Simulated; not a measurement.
**SbPd: experiment and calculation**

**Measured values to compare with.**

A printed reference work, data compilation reports, for a bulk crystal of SbPd: lattice constant a 4.078 Å; lattice constant c 5.593 Å.

The results are compared with them further down.

The calculation used DFT PBE, scalar-relativistic, plane waves, PAW.

Settings: cutoff 420 eV, Γ-centred mesh 12×12×8 on the computed 4-atom cell, Gaussian smearing of 0.10 eV; no spin polarisation.

Relaxed structure, symmetry kept:

```
Sb Pd
1.0
     4.14522    0.00000    0.00000
    -2.07261    3.58987    0.00000
     0.00000    0.00000    5.68434
Sb Pd
2 2
Direct
  0.33333 0.66667 0.25000
  0.66667 0.33333 0.75000
  0.00000 0.00000 0.00000
  0.00000 0.00000 0.50000
```

```json
{
  "Space group": "P6_3/mmc (No. 194)",
  "Volume per atom": "21.15 Å³",
  "Formation energy from the elements' standard states (uncorrected)": "-0.425 eV/atom",
  "Kohn–Sham band gap": "none (metal)",
  "Density of states at the Fermi level": "1.84 states/eV per cell",
  "Löwdin character within 0.5 eV of the Fermi level": "Sb 5p 56 %, Pd 4d 31 %, Sb 5s 8 %, unprojected 5 %",
  "Bulk modulus": "104 GPa",
  "Its pressure derivative": "5.2",
  "Bader charges (e)": "Sb (2 in the cell) 0.43, Pd (2 in the cell) -0.43"
}
```

Spin-orbit coupling is left out, which matters for the bands of heavy elements.

A measured lattice constant a of SbPd is 4.078 Å (a printed reference work, data compilation); the calculated 4.145 Å misses it by +1.6 %. A measured lattice constant c of SbPd is 5.593 Å (a printed reference work, data compilation); the calculated 5.684 Å misses it by +1.6 %. The calculation is for 0 K without zero-point motion.

Cost: 11 of the runs behind this took 4.8 s to 1.9 min of wall time each (median 68 s), on one thread of Arm Neoverse V1 or Intel Xeon at 2.5 GHz (Skylake/Cascade Lake), where recorded. Of these: PBE fixed-volume relaxation (7 runs), 58 s to 1.9 min each; PBE cell relaxation, 75 s; PBE single point, 76 s. Each time covers all that its run computed. Some hosts were shared with other jobs. The program was a development build.
